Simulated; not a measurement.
# Energy ranking of ZrSiRu structures

Theory: DFT PBE, scalar-relativistic, plane waves, PAW. Settings: cutoff 420 eV, Γ-centred meshes spaced at most about 0.3 Å⁻¹, and about 0.25 Å⁻¹ or finer for metals (2π included), Gaussian smearing. No spin polarisation.

Energies over the elements count from the elements' standard structures at the same level, with no fitted energy shifts.

Temperature and zero-point effects are left out. Larger cells and other orderings weren't all tried, so the list isn't exhaustive.

Invented guesses and database cells were relaxed alike, and ends that match in structure were merged. ΔE counts from the first row. Coordination counts Si atoms around Ru and Zr (those within 1.25 times the shortest such distance or 1.15 times the sum of covalent radii; the shortest distance is added where it is long for a bond). The ends were matched against large subsets of the Crystallography Open Database and the Materials Project, so a missing match doesn't prove that a structure is unreported.

| # | reached from | type and space group | atoms | Å³/atom | coordination | ΔE (meV/atom) | gap on mesh (eV) | in databases |
| --- | --- | --- | --- | --- | --- | --- | --- | --- |
| 1 | a cell as deposited in COD | P-62m (No. 189) | 9 | 16.0 | Zr 5, Ru 4 | 0 | 0.00 | COD |
| 2 | random cell | I4mm (No. 107) | 3 | 15.9 | Zr 5, Ru 4 | 313 | 0.00 | no match |
| 3 | random cell | P4/mmm (No. 123) | 3 | 19.3 | Zr 8 from 3.5 Å, Ru 4 | 1105 | 0.00 | no match |
| 4 | random cell | P6/mmm (No. 191) | 6 | 28.4 | Zr 3, Ru 2 | 2200 | 0.00 | no match |

The lowest: Space group P-62m (No. 189), hexagonal, a = 6.698 Å, c = 3.715 Å. Zr is surrounded by 5 Si at 2.74–2.78 Å, 6 Ru at 2.94–3.05 Å, 4 Zr at 3.49 Å and 2 Zr at 3.72 Å; Si on a site of symmetry -62m is surrounded by 6 Ru at 2.48 Å and 3 Zr at 2.78 Å; Si on a site of symmetry -6 is surrounded by 3 Ru at 2.58 Å and 6 Zr at 2.74 Å; Ru has 4 Si at 2.48–2.58 Å, 2 Ru at 2.84 Å and 6 Zr at 2.94–3.05 Å. Its energy over the elements is −0.94 eV/atom. It is a structure that the Crystallography Open Database (COD) lists.

```cif
data_structure
_symmetry_space_group_name_H-M 'P 1'
_symmetry_Int_Tables_number 1
_cell_length_a 6.6979
_cell_length_b 6.6979
_cell_length_c 3.7153
_cell_angle_alpha 90.000
_cell_angle_beta 90.000
_cell_angle_gamma 120.000
_cell_volume 144.34
loop_
_atom_site_label
_atom_site_type_symbol
_atom_site_fract_x
_atom_site_fract_y
_atom_site_fract_z
_atom_site_occupancy
Zr1 Zr 0.41451 0.41451 0.50000 1
Zr2 Zr 0.58549 0.00000 0.50000 1
Zr3 Zr 0.00000 0.58549 0.50000 1
Si1 Si 0.00000 0.00000 0.50000 1
Si2 Si 0.66667 0.33333 0.00000 1
Si3 Si 0.33333 0.66667 0.00000 1
Ru1 Ru 0.00000 0.24449 0.00000 1
Ru2 Ru 0.24449 0.00000 0.00000 1
Ru3 Ru 0.75551 0.75551 0.00000 1
```

The second: Space group I4mm (No. 107), tetragonal, a = 3.045 Å, c = 10.320 Å. Zr is surrounded by 4 Ru at 2.93 Å, 4 Si at 2.94 Å, 4 Zr at 3.05 Å, 1 Si at 3.16 Å and 1 Ru at 3.18 Å; Si is surrounded by 4 Ru at 2.46 Å, 4 Zr at 2.94 Å, 4 Si at 3.05 Å and 1 Zr at 3.16 Å; around Ru lie 4 Si at 2.46 Å, 4 Zr at 2.93 Å, 4 Ru at 3.05 Å and 1 Zr at 3.18 Å. Counting Si atoms around Ru and Zr, the first and the second both have Zr 5, Ru 4. Cells relaxed within their symmetry can be saddle points. Some types were kept out of the candidates beforehand, so the set may lack a known form.
